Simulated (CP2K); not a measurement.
Crystal: TiSi.

```
Ti Si
1.0
     3.79895    0.00000    0.00000
     0.00000    2.80027    0.00000
     0.00000    0.46896    2.76073
Ti Si
1 1
Direct
  0.00000 0.04484 0.04484
  0.50000 0.55666 0.55666
```

The cell comes from a database or a generator and needn't be the stable form of this composition.

| Property | Result |
| --- | --- |
| Program | CP2K 2026.2 |
| Task | relaxation of cell and atoms |
| Functional | LDA |
| Potentials or basis | GTH_POTENTIALS Ti GTH-PADE-q12, Si GTH-PADE-q4; TZVP-MOLOPT-PBE-GTH basis |
| Density cutoff | 6123 eV |
| k mesh | 6 × 7 × 7 |
| Occupations | fermi-dirac, width 0.1 eV |
| Spin | no spin polarisation |

At the start: pressure -8.2 GPa; volume 14.68 Å³/atom.

Task: How do energy, volume and symmetry change on relaxing?

Result: Over 11 steps the energy falls by 27.3 meV/atom and the volume is 13.77 Å³/atom (-6.2 %); space group Cmmm (No. 65, to 0.05 Å).

Step by step:
```tsv
step	energy change (eV)	largest force (eV/Å)	volume (Å³)
1	0.0000	0.0364	29.37
2	-0.0073	0.0375	29.22
3	-0.0465	0.0463	27.46
4	-0.0473	0.0448	27.64
5	-0.0476	0.0435	27.67
6	-0.0520	0.0161	27.81
7	-0.0539	0.0080	27.74
8	-0.0546	0.0225	27.61
9	-0.0547	0.0221	27.56
10	-0.0547	0.0203	27.55
11	-0.0547	0.0203	27.55
```

Final structure:
```
Ti Si
1.0
     3.75910    0.00000    0.00000
     0.00000    2.71917    0.00000
     0.00000    0.37045    2.69513
Ti Si
1 1
Direct
  0.00000 0.05238 0.05238
  0.50000 0.54907 0.54907
```

Caveat: the basis of atomic orbitals isn't converged, which shifts pressures, moduli and gaps.

Timing: the LDA cell relaxation behind this (2 atoms in its input) took 16 min of wall time on one thread of Intel Xeon Platinum 8259CL (Skylake/Cascade Lake). Launch command: `OMP_NUM_THREADS=1 cp2k.psmp -i tisi_vcrelax.inp -o tisi_vcrelax.out`. The host was shared, so the time is rough.
